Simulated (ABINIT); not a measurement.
Crystal: CrBr2.

```
Br Cr
1.0
     3.74467   -1.83106    0.00000
     3.74467    1.83106    0.00000
    -0.72685    0.00000    6.46595
Br Cr
2 1
Direct
  0.35423 0.35423 0.76677
  0.64577 0.64577 0.23323
  0.00000 0.00000 0.00000
```

The cell is a database's computed one.

Base run:

- Program: ABINIT 10.8.3 (patched build)
- Functional: LDA
- Potentials or basis: JTH PAW LDA v2.0
- Cutoff: 626 eV
- k mesh: 7 × 7 × 3
- Occupations: fermi-dirac, width 0.05 eV
- Spin: collinear spin, ferromagnetic start
- Starting moments: [0.0, 0.0, 3.0] μB

Its results: band gap on the k mesh 0.32 eV, indirect (least direct gap 0.53 eV); pressure -4.0 GPa; net moment 4.00 μB per cell; site moments Br -0.01; Cr +3.44 μB; largest force 0.526 eV/Å.

Q: The run is repeated on the same cell with these changes: k mesh from 7 × 7 × 3 to 3 × 3 × 2. What comes out?

A: Band gap on the k mesh 0.44 eV, indirect (least direct gap 0.65 eV); pressure -3.8 GPa; net moment 4.00 μB per cell; site moments Br -0.02; Cr +3.44 μB; largest force 0.555 eV/Å.

Caveats: some runs use coarse meshes; an odd mesh through Γ misses points on the zone boundary, where band edges often lie (some runs).

Not every run made on this cell is shown here.

Wall times with 3 atoms in the input: LDA single point, 47 s on one thread of Arm Neoverse V2; LDA band structure, 69 s on 4 MPI ranks of Intel Xeon 6975P-C (Granite Rapids). Launch command of the longer: `mpirun --bind-to none -np 4 abinit run.abi > log 2>&1`. The times give a sense of scale, and aren't a controlled comparison. The hosts were shared with other jobs, which can slow a run.
